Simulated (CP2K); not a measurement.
Settings test, CP2K on GaSb

Simulated with CP2K 2026.2. This is a test of settings. The cell began as a measured structure and was relaxed with r2SCAN in plane waves (unnamed code). All runs are without spin polarisation.

The symmetry is F-43m (No. 216, cubic); conventional cell a = 6.132 Å, 28.82 Å³ an atom. Ga has 4 Sb at 2.66 Å; Sb has 4 Ga at 2.66 Å.

The base run uses PBE in the SZV-MOLOPT-SR basis.

```
&GLOBAL
 PROJECT run
 RUN_TYPE ENERGY_FORCE
 PRINT_LEVEL LOW
&END GLOBAL
&FORCE_EVAL
 METHOD QS
 STRESS_TENSOR ANALYTICAL
 &DFT
  BASIS_SET_FILE_NAME BASIS_MOLOPT
  POTENTIAL_FILE_NAME GTH_POTENTIALS
  &QS
   EXTRAPOLATION USE_GUESS
  &END QS
  &MGRID
   CUTOFF 500
   REL_CUTOFF 50
  &END MGRID
  &XC
   &XC_FUNCTIONAL PBE
   &END XC_FUNCTIONAL
  &END XC
  &KPOINTS
   SCHEME MONKHORST-PACK 5 5 5
   SYMMETRY F
   FULL_GRID F
  &END KPOINTS
  &SCF
   ADDED_MOS 8
   EPS_SCF 1e-6
   MAX_SCF 80
   &DIAGONALIZATION
   &END DIAGONALIZATION
   &MIXING
    METHOD BROYDEN_MIXING
    ALPHA 0.3
   &END MIXING
   &SMEAR
    METHOD FERMI_DIRAC
    ELECTRONIC_TEMPERATURE [K] 232
   &END SMEAR
   &PRINT
    &ITERATION_INFO
    &END ITERATION_INFO
   &END PRINT
  &END SCF
  &PRINT
   &BAND_STRUCTURE
    FILE_NAME bands.bs
    ADDED_MOS 6
    &KPOINT_SET
     UNITS B_VECTOR
     SPECIAL_POINT 0.00000000 0.00000000 0.00000000
     NPOINTS 0
    &END KPOINT_SET
    &KPOINT_SET
     UNITS B_VECTOR
     SPECIAL_POINT -0.50000000 -0.50000000 0.00000000
     NPOINTS 0
    &END KPOINT_SET
    &KPOINT_SET
     UNITS B_VECTOR
     SPECIAL_POINT -0.37500000 -0.37500000 0.25000000
     NPOINTS 0
    &END KPOINT_SET
    &KPOINT_SET
     UNITS B_VECTOR
     SPECIAL_POINT -0.37500000 0.00000000 0.37500000
     NPOINTS 0
    &END KPOINT_SET
    &KPOINT_SET
     UNITS B_VECTOR
     SPECIAL_POINT 0.00000000 0.00000000 0.50000000
     NPOINTS 0
    &END KPOINT_SET
    &KPOINT_SET
     UNITS B_VECTOR
     SPECIAL_POINT -0.50000000 -0.25000000 0.25000000
     NPOINTS 0
    &END KPOINT_SET
   &END BAND_STRUCTURE
  &END PRINT
 &END DFT
 &SUBSYS
  &CELL
   A 4.33581590 0.00000000 0.00000000
   B 2.16790795 3.75492671 0.00000000
   C 2.16790795 1.25164224 3.54017886
  &END CELL
  &COORD
   SCALED
   Ga -0.00000000 0.00000000 0.00000000
   Sb 0.25000000 0.25000000 0.25000000
  &END COORD
  &KIND Ga
   BASIS_SET SZV-MOLOPT-SR-GTH
   POTENTIAL GTH-PBE
  &END KIND
  &KIND Sb
   BASIS_SET SZV-MOLOPT-SR-GTH
   POTENTIAL GTH-PBE
  &END KIND
 &END SUBSYS
 &PRINT
  &STRESS_TENSOR
  &END STRESS_TENSOR
  &FORCES
  &END FORCES
 &END PRINT
&END FORCE_EVAL
```

Command: `cp2k.psmp -i run.inp`. It took 4.1 s on 2 threads of Arm Neoverse V1, with other jobs on the host, peak memory 0.26 GiB.

It converged with a gap of 0.32 eV and a pressure of 2.59 GPa (positive in compression). Pressures on CP2K's grid carry noise of some tenths of a GPa.

Each further run moved one setting: CUTOFF (density grid cutoff in Ry); ELECTRONIC_TEMPERATURE (smearing temperature in K); REL_CUTOFF (grid cutoff relative to the Gaussians, in Ry); ALPHA (mixing weight); EPS_SCF (SCF threshold). Changes are from the base run, which isn't itself converged in every setting; energies of another Hamiltonian, functional, basis or charge aren't compared, and those at a high electronic temperature are mostly its entropy term. CP2K's gap is over the listed points.

```csv
setting,how it ended,gap change (eV),energy change (meV/atom),pressure change (GPa),time (s)
CUTOFF = 280,converged,0.00,-106.1,0.74,3.6
ELECTRONIC_TEMPERATURE = 50,converged,0.00,0.0,0.00,4.1
REL_CUTOFF = 80,converged,0.00,0.0,0.00,5.5
ALPHA = 0.6,converged,0.00,0.0,0.00,3.4
ALPHA = 0.05,converged,0.00,0.0,0.00,4.5
EPS_SCF = 1e-2 (poor on purpose),converged,0.03,0.3,-0.25,1.7
```

ELECTRONIC_TEMPERATURE = 50 changes nothing that matters here. REL_CUTOFF = 80 changes nothing that matters here. ALPHA = 0.6 changes nothing that matters here. ALPHA = 0.05 changes nothing that matters here.

Spin-orbit coupling is left out, which matters wherever the heavy atoms make up the band edges.
